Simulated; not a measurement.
Input and command of a calculation (plane waves; scalar-relativistic PAW potentials unless the input names others):

```yaml
crystal:
  lattice:
    - [2.6143892026, 0.0, 0.0]
    - [-1.3071946013, 2.2641274648, 0.0]
    - [0.0, 0.0, 6.9682371]
  atoms:
    - { symbol: B, position: [0.0, 0.0, 0.5] }
    - { symbol: B, position: [0.3333333333, 0.6666666667, 0.0] }
    - { symbol: "N", position: [0.0, 0.0, 0.0] }
    - { symbol: "N", position: [0.6666666667, 0.3333333333, 0.5] }
basis:
  ecutwfc: 500
kpoints:
  mp_grid: { grid: [12, 12, 4] }
hamiltonian:
  xc: r2scan
scf:
  max_iter: 60
output:
  forces: true
  eigenvalues: true
  stress: true
```

```bash
dft run input.yaml --threads 1 --pin off --max-ram 1331MiB --backend cpu --events-out ev --progress --plain --runs-dir out
```

Task: Will this input run?

Result: The program refuses it, because of no occupation method (scf.occupations: {"method": "gaussian", "width": 0.02} → not typed). With the sound run's settings it is accepted.

Abridged log:
```
Error: YAML parse error: `scf.occupations.method` is required: fixed only where the cell keeps a band gap throughout the run, explicit beside scf.occupations.values (under evaluate: without them), else a smearing such as fermi_dirac (scf.occupations.width is optional; its entry in the input reference gives the default)
```